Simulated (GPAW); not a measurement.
# ZrTiN2 (P4/mmm) in GPAW: a series of runs, part 2 of 2

GPAW 26.7.0. The steps go on from the part before.

### Step 3. Relaxation of cell and atoms, PBEsol, target pressure 20 GPa, at which the enthalpy is minimised

run.py

```python
from ase import Atoms
from ase.filters import FrechetCellFilter
from ase.io import write
from ase.optimize import BFGS
from ase.units import GPa
from gpaw import GPAW, PW, setup_paths

setup_paths.insert(0, '.')

atoms = Atoms(['Zr', 'Ti', 'N', 'N'],
              cell=[[3.158743, 0.0, 0.0],
                    [0.0, 3.158743, 0.0],
                    [0.0, 0.0, 4.459663]],
              scaled_positions=[[0.0, 0.0, 0.0],
                                [0.5, 0.5, 0.5],
                                [0.5, 0.5, 0.0],
                                [0.0, 0.0, 0.5]],
              pbc=True)

calc = GPAW(mode=PW(800),
            xc='PBEsol',
            kpts={'size': (6, 6, 5), 'gamma': True},
            occupations={'name': 'fermi-dirac', 'width': 0.05},
            nbands=33,
            convergence={'density': 1e-05, 'forces': 0.0001},
            maxiter=150,
            txt='gpaw.txt')
atoms.calc = calc
opt = BFGS(FrechetCellFilter(atoms, scalar_pressure=20 * GPa), trajectory='relax.traj', logfile='-')
done = opt.run(fmax=0.02, steps=60)
calc.write('gs.gpw')
write('result.traj', atoms)
print('Converged:', done)
print('Cell:', atoms.cell.cellpar().round(4))
print('Volume:', round(atoms.get_volume(), 4))
print(atoms.get_scaled_positions().round(5))
```

Potentials or basis: PAW data sets generated in the run's folder for this functional, pw.

The run is started by

```bash
gpaw-setup -f PBEsol N Ti Zr
OMP_NUM_THREADS=1 python run.py
```

gpaw.txt:

```text
__  _  _
 | _ |_)|_||  |
 |__||  | ||/\| - 26.7.0

Input parameters:
  mode=PW(ecut=800.0),
  convergence={'density': 1e-05, 'forces': 0.0001},
  kpts=MonkhorstPack(size=(6, 6, 5), gamma=True),
  maxiter=150,
  nbands=33,
  occupations=Occupations(name='fermi-dirac', width=0.05),
  xc=XC(name='PBEsol')

Diagonalizing LCAO Hamiltonian
Converting LCAO to pw mode
   .-------.
  /|       |
 * |       |
 | |  Ti   |
 | |       |
 N .-------.
 |/   N   /
 Zr------*

Atoms  # Å, Bohr magnetons
|   | symbol |        x |        y |        z |    initial magnetic moments |
|---|--------|----------|----------|----------|-----------------------------|
| 0 |     Zr | 0.000000 | 0.000000 | 0.000000 | ( 0.0000,  0.0000,  0.0000) |
| 1 |     Ti | 1.579371 | 1.579371 | 2.229831 | ( 0.0000,  0.0000,  0.0000) |
| 2 |      N | 1.579371 | 1.579371 | 0.000000 | ( 0.0000,  0.0000,  0.0000) |
| 3 |      N | 0.000000 | 0.000000 | 2.229831 | ( 0.0000,  0.0000,  0.0000) |

Unit cell  # Å
| periodic |        x |        y |        z |  lengths |    angles |
|----------|----------|----------|----------|----------|-----------|
|      yes | 3.158743 | 0.000000 | 0.000000 | 3.158743 | 90.000000 |
|      yes | 0.000000 | 3.158743 | 0.000000 | 3.158743 | 90.000000 |
|      yes | 0.000000 | 0.000000 | 4.459663 | 4.459663 | 90.000000 |
[... 239 lines left out ...]
No gap
No difference between direct/indirect transitions

Stress tensor  # eV/Ang^3
|        x |        y |        z |
|----------|----------|----------|
| 0.062017 | 0.000000 | 0.000000 |
| 0.000000 | 0.062017 | 0.000000 |
| 0.000000 | 0.000000 | 0.086618 |

Forces  # eV/Ang
|       x |       y |       z |
|---------|---------|---------|
| 0.00000 | 0.00000 | 0.00000 |  # Zr   0
| 0.00000 | 0.00000 | 0.00000 |  # Ti   1
| 0.00000 | 0.00000 | 0.00000 |  # N    2
| 0.00000 | 0.00000 | 0.00000 |  # N    3

Interpolating wave functions to new cell
   .-------.
  /|       |
 * |       |
 | |  Ti   |
 N |       |
 | .-------.
 |/   N   /
 Zr------*

Atoms  # Å, Bohr magnetons
|   | symbol |        x |        y |        z |    initial magnetic moments |
|---|--------|----------|----------|----------|-----------------------------|
| 0 |     Zr | 0.000000 | 0.000000 | 0.000000 | ( 0.0000,  0.0000,  0.0000) |
| 1 |     Ti | 1.567691 | 1.567691 | 2.211178 | ( 0.0000,  0.0000,  0.0000) |
| 2 |      N | 1.567691 | 1.567691 | 0.000000 | ( 0.0000,  0.0000,  0.0000) |
| 3 |      N | 0.000000 | 0.000000 | 2.211178 | ( 0.0000,  0.0000,  0.0000) |

Unit cell  # Å
| periodic |        x |        y |        z |  lengths |    angles |
|----------|----------|----------|----------|----------|-----------|
|      yes | 3.135381 | 0.000000 | 0.000000 | 3.135381 | 90.000000 |
|      yes | 0.000000 | 3.135381 | 0.000000 | 3.135381 | 90.000000 |
|      yes | 0.000000 | 0.000000 | 4.422356 | 4.422356 | 90.000000 |
[... 238 lines left out ...]
No gap
No difference between direct/indirect transitions

Stress tensor  # eV/Ang^3
|        x |        y |        z |
|----------|----------|----------|
| 0.027437 | 0.000000 | 0.000000 |
| 0.000000 | 0.027437 | 0.000000 |
| 0.000000 | 0.000000 | 0.050692 |
[... 280 lines left out ...]
|----------|---------|---------|
|  0.00000 | 0.00000 | 0.00000 |  # Zr   0
|  0.00000 | 0.00000 | 0.00000 |  # Ti   1
|  0.00000 | 0.00000 | 0.00000 |  # N    2
| -0.00000 | 0.00000 | 0.00000 |  # N    3

Interpolating wave functions to new cell
[... 6 lines left out ...]
Atoms  # Å, Bohr magnetons
|   | symbol |        x |        y |         z |    initial magnetic moments |
|---|--------|----------|----------|-----------|-----------------------------|
| 0 |     Zr | 0.000000 | 0.000000 | -0.000000 | ( 0.0000,  0.0000,  0.0000) |
| 1 |     Ti | 1.527013 | 1.527013 |  2.144402 | ( 0.0000,  0.0000,  0.0000) |
| 2 |      N | 1.527013 | 1.527013 |  0.000000 | ( 0.0000,  0.0000,  0.0000) |
| 3 |      N | 0.000000 | 0.000000 |  2.144402 | ( 0.0000,  0.0000,  0.0000) |

Unit cell  # Å
| periodic |        x |         y |        z |  lengths |    angles |
|----------|----------|-----------|----------|----------|-----------|
|      yes | 3.054025 | -0.000000 | 0.000000 | 3.054025 | 90.000000 |
|      yes | 0.000000 |  3.054025 | 0.000000 | 3.054025 | 90.000000 |
|      yes | 0.000000 |  0.000000 | 4.288804 | 4.288804 | 90.000000 |

Number of symmetries: 16
Symmetry operations  # r_c * U_cc + t_c -> r_c
|    | kind |            matrix            |
|----|------|------------------------------|
|  0 |  E   |  1, 0, 0,  0, 1, 0,  0, 0, 1 |
|  1 |  σ   |  1, 0, 0,  0, 1, 0,  0, 0,-1 |
|  2 |  σ   |  1, 0, 0,  0,-1, 0,  0, 0, 1 |
|  3 |  C2  |  1, 0, 0,  0,-1, 0,  0, 0,-1 |
|  4 |  σ   |  0, 1, 0,  1, 0, 0,  0, 0, 1 |
|  5 |  C2  |  0, 1, 0,  1, 0, 0,  0, 0,-1 |
|  6 |  C4  |  0, 1, 0, -1, 0, 0,  0, 0, 1 |
|  7 |  S4  |  0, 1, 0, -1, 0, 0,  0, 0,-1 |
|  8 |  C4  |  0,-1, 0,  1, 0, 0,  0, 0, 1 |
[... 226 lines left out ...]
Stress tensor  # eV/Ang^3
|         x |         y |         z |
|-----------|-----------|-----------|
| -0.126062 |  0.000000 |  0.000000 |
|  0.000000 | -0.126062 |  0.000000 |
|  0.000000 |  0.000000 | -0.117326 |

Forces  # eV/Ang
|       x |        y |       z |
|---------|----------|---------|
| 0.00000 | -0.00000 | 0.00000 |  # Zr   0
| 0.00000 |  0.00000 | 0.00000 |  # Ti   1
| 0.00000 | -0.00000 | 0.00000 |  # N    2
| 0.00000 |  0.00000 | 0.00000 |  # N    3

Interpolating wave functions to new cell

            Ti
       N
            N
       Zr

Atoms  # Å, Bohr magnetons
|   | symbol |        x |         y |         z |    initial magnetic moments |
|---|--------|----------|-----------|-----------|-----------------------------|
| 0 |     Zr | 0.000000 |  0.000000 | -0.000000 | ( 0.0000,  0.0000,  0.0000) |
| 1 |     Ti | 1.526785 |  1.526785 |  2.143386 | ( 0.0000,  0.0000,  0.0000) |
| 2 |      N | 1.526785 |  1.526785 | -0.000000 | ( 0.0000,  0.0000,  0.0000) |
| 3 |      N | 0.000000 | -0.000000 |  2.143386 | ( 0.0000,  0.0000,  0.0000) |

Unit cell  # Å
| periodic |        x |         y |         z |  lengths |    angles |
|----------|----------|-----------|-----------|----------|-----------|
|      yes | 3.053569 | -0.000000 |  0.000000 | 3.053569 | 90.000000 |
|      yes | 0.000000 |  3.053569 | -0.000000 | 3.053569 | 90.000000 |
|      yes | 0.000000 | -0.000000 |  4.286771 | 4.286771 | 90.000000 |

Number of symmetries: 16
Symmetry operations  # r_c * U_cc + t_c -> r_c
|    | kind |            matrix            |
|----|------|------------------------------|
|  0 |  E   |  1, 0, 0,  0, 1, 0,  0, 0, 1 |
|  1 |  σ   |  1, 0, 0,  0, 1, 0,  0, 0,-1 |
|  2 |  σ   |  1, 0, 0,  0,-1, 0,  0, 0, 1 |
|  3 |  C2  |  1, 0, 0,  0,-1, 0,  0, 0,-1 |
|  4 |  σ   |  0, 1, 0,  1, 0, 0,  0, 0, 1 |
|  5 |  C2  |  0, 1, 0,  1, 0, 0,  0, 0,-1 |
|  6 |  C4  |  0, 1, 0, -1, 0, 0,  0, 0, 1 |
|  7 |  S4  |  0, 1, 0, -1, 0, 0,  0, 0,-1 |
|  8 |  C4  |  0,-1, 0,  1, 0, 0,  0, 0, 1 |
[... 225 lines left out ...]
Stress tensor  # eV/Ang^3
|         x |         y |         z |
|-----------|-----------|-----------|
| -0.127341 |  0.000000 |  0.000000 |
|  0.000000 | -0.127341 | -0.000000 |
|  0.000000 | -0.000000 | -0.120037 |

Forces  # eV/Ang
|       x |        y |       z |
|---------|----------|---------|
| 0.00000 |  0.00000 | 0.00000 |  # Zr   0
| 0.00000 |  0.00000 | 0.00000 |  # Ti   1
| 0.00000 |  0.00000 | 0.00000 |  # N    2
| 0.00000 | -0.00000 | 0.00000 |  # N    3

Interpolating wave functions to new cell
[... 281 lines left out ...]
Atoms  # Å, Bohr magnetons
|   | symbol |        x |        y |         z |    initial magnetic moments |
|---|--------|----------|----------|-----------|-----------------------------|
| 0 |     Zr | 0.000000 | 0.000000 | -0.000000 | ( 0.0000,  0.0000,  0.0000) |
| 1 |     Ti | 1.527335 | 1.527335 |  2.141012 | ( 0.0000,  0.0000,  0.0000) |
| 2 |      N | 1.527335 | 1.527335 |  0.000000 | ( 0.0000,  0.0000,  0.0000) |
| 3 |      N | 0.000000 | 0.000000 |  2.141012 | ( 0.0000,  0.0000,  0.0000) |

Unit cell  # Å
| periodic |        x |         y |         z |  lengths |    angles |
|----------|----------|-----------|-----------|----------|-----------|
|      yes | 3.054670 | -0.000000 | -0.000000 | 3.054670 | 90.000000 |
|      yes | 0.000000 |  3.054670 |  0.000000 | 3.054670 | 90.000000 |
|      yes | 0.000000 |  0.000000 |  4.282025 | 4.282025 | 90.000000 |

Number of symmetries: 16
Symmetry operations  # r_c * U_cc + t_c -> r_c
|    | kind |            matrix            |
|----|------|------------------------------|
|  0 |  E   |  1, 0, 0,  0, 1, 0,  0, 0, 1 |
|  1 |  σ   |  1, 0, 0,  0, 1, 0,  0, 0,-1 |
|  2 |  σ   |  1, 0, 0,  0,-1, 0,  0, 0, 1 |
|  3 |  C2  |  1, 0, 0,  0,-1, 0,  0, 0,-1 |
|  4 |  σ   |  0, 1, 0,  1, 0, 0,  0, 0, 1 |
|  5 |  C2  |  0, 1, 0,  1, 0, 0,  0, 0,-1 |
|  6 |  C4  |  0, 1, 0, -1, 0, 0,  0, 0, 1 |
|  7 |  S4  |  0, 1, 0, -1, 0, 0,  0, 0,-1 |
|  8 |  C4  |  0,-1, 0,  1, 0, 0,  0, 0, 1 |
[... 231 lines left out ...]
Forces  # eV/Ang
|        x |        y |       z |
|----------|----------|---------|
|  0.00000 |  0.00000 | 0.00000 |  # Zr   0
|  0.00000 | -0.00000 | 0.00000 |  # Ti   1
|  0.00000 | -0.00000 | 0.00000 |  # N    2
| -0.00000 | -0.00000 | 0.00000 |  # N    3

# Writing to gs.gpw (mode='')
```

What came out:

```
Free energy                                            : -39.7642 eV
Relaxed volume                                         : 9.99 Å³/atom
Relaxed cell                                           : a = 3.055 Å, b = 3.055 Å, c = 4.282 Å, α = 90.00°, β = 90.00°, γ = 90.00°
Space group after relaxing (to 0.05 Å)                 : P4/mmm (No. 123)
Energy change on relaxing (the enthalpy is what falls) : +25.9 meV/atom
Ionic steps                                            : 7
Pressure after relaxing                                : 20.2 GPa
Band gap on the k mesh                                 : none (metal or under the smearing width)
```

Stress tensor (GPa, compression positive):
```
20.21  0.00  0.00
 0.00 20.21  0.00
 0.00  0.00 20.06
```

Step by step:
```
step  energy change (eV)  largest force (eV/Å)  pressure (GPa)  volume (Å³)
   1              0.0000                0.0000          -11.25        44.50
   2             -0.0501                0.0000           -5.64        43.47
   3              0.1590                0.0000           23.73        39.57
   4              0.0982                0.0000           19.73        40.00
   5              0.1020                0.0000           20.01        39.97
   6              0.1045                0.0000           20.19        39.95
   7              0.1038                0.0000           20.16        39.96
```

Final structure:
```
Zr Ti N
1.0
     3.05467    0.00000    0.00000
     0.00000    3.05467    0.00000
     0.00000    0.00000    4.28202
Zr Ti N
1 1 2
Direct
  0.00000 0.00000 0.00000
  0.50000 0.50000 0.50000
  0.50000 0.50000 0.00000
  0.00000 0.00000 0.50000
```

Levels at points of the mesh, in eV from the Fermi level:
```tsv
k point	band 15	band 16	band 17	band 18	band 19	band 20
(0.00, 0.00, 0.00)	-2.50	-2.50	-2.34	-0.65	-0.65	-0.55
(0.50, 0.00, 0.00)	-5.23	-4.18	0.65	1.22	1.55	2.57
(0.50, 0.50, 0.00)	-3.60	-3.02	-3.02	-2.55	1.74	2.17
```

Caveat: the real-space grid changes only in steps as the cell moves.

### Step 4. Relaxation of cell and atoms, PBEsol, target pressure 30 GPa, at which the enthalpy is minimised

run.py: that of step 3 with these lines changed.

```diff
@@ -28,3 +28,3 @@
 atoms.calc = calc
-opt = BFGS(FrechetCellFilter(atoms, scalar_pressure=20 * GPa), trajectory='relax.traj', logfile='-')
+opt = BFGS(FrechetCellFilter(atoms, scalar_pressure=30 * GPa), trajectory='relax.traj', logfile='-')
 done = opt.run(fmax=0.02, steps=60)
```

The run is started by

```bash
gpaw-setup -f PBEsol N Ti Zr
OMP_NUM_THREADS=1 python run.py
```

It converged, with:

* Free energy: -39.5964 eV
* Relaxed volume: 9.73 Å³/atom
* Relaxed cell: a = 3.028 Å, b = 3.028 Å, c = 4.246 Å, α = 90.00°, β = 90.00°, γ = 90.00°
* Space group after relaxing (to 0.05 Å): P4/mmm (No. 123)
* Energy change on relaxing (the enthalpy is what falls): +67.8 meV/atom
* Ionic steps: 7
* Pressure after relaxing: 30.2 GPa
* Band gap on the k mesh: none (metal or under the smearing width)

Stress tensor (GPa, compression positive):
```
30.22  0.00  0.00
 0.00 30.22  0.00
 0.00  0.00 30.04
```

The path:
| step | energy change (eV) | largest force (eV/Å) | pressure (GPa) | volume (Å³) |
| --- | --- | --- | --- | --- |
| 1 | 0.0000 | 0.0000 | -11.25 | 44.50 |
| 2 | -0.0582 | 0.0000 | -3.71 | 43.15 |
| 3 | 0.3874 | 0.0000 | 35.96 | 38.37 |
| 4 | 0.2589 | 0.0000 | 29.46 | 38.99 |
| 5 | 0.2689 | 0.0000 | 30.01 | 38.93 |
| 6 | 0.2713 | 0.0000 | 30.14 | 38.92 |
| 7 | 0.2713 | 0.0000 | 30.16 | 38.92 |

Final structure:
```
CELL_PARAMETERS angstrom
3.02760 0.00000 0.00000
0.00000 3.02760 0.00000
0.00000 0.00000 4.24584
ATOMIC_POSITIONS crystal
Zr 0.00000 0.00000 0.00000
Ti 0.50000 0.50000 0.50000
N 0.50000 0.50000 0.00000
N 0.00000 0.00000 0.50000
```

Levels at points of the mesh, in eV from the Fermi level:
```
           k point  band 13  band 14  band 15  band 16  band 17  band 18  band 19  band 20  band 21  band 22
(0.00, 0.00, 0.00)    -3.25    -3.25    -2.54    -2.54    -2.36    -0.68    -0.68    -0.58     0.73     0.99
(0.50, 0.00, 0.00)    -6.20    -5.84    -5.35    -4.22     0.67     1.27     1.62     2.64     2.65     2.73
(0.50, 0.50, 0.00)    -3.83    -3.73    -3.73    -3.01    -3.01    -2.53     1.82     2.27     2.50     3.74
```

Caveat: the real-space grid changes only in steps as the cell moves.

### Step 5. Summary

```csv
cell,target pressure,gap on the mesh (eV),pressure (GPa)
relaxed to 10 GPa,10 GPa,none,10.1
relaxed to 20 GPa,20 GPa,none,20.2
relaxed to 30 GPa,30 GPa,none,30.2
```

Alike in all rows: task relaxation of cell and atoms; level PBEsol; potentials or basis PAW data sets generated in the run's folder for this functional, pw; no spin polarisation; k mesh 6 × 6 × 5; cutoff (eV) 800; smearing fermi-dirac 0.05 eV.

Caveats: the real-space grid changes only in steps as the cell moves.

Total energies depend on the potentials used, so only differences within one code and one set of settings carry meaning.
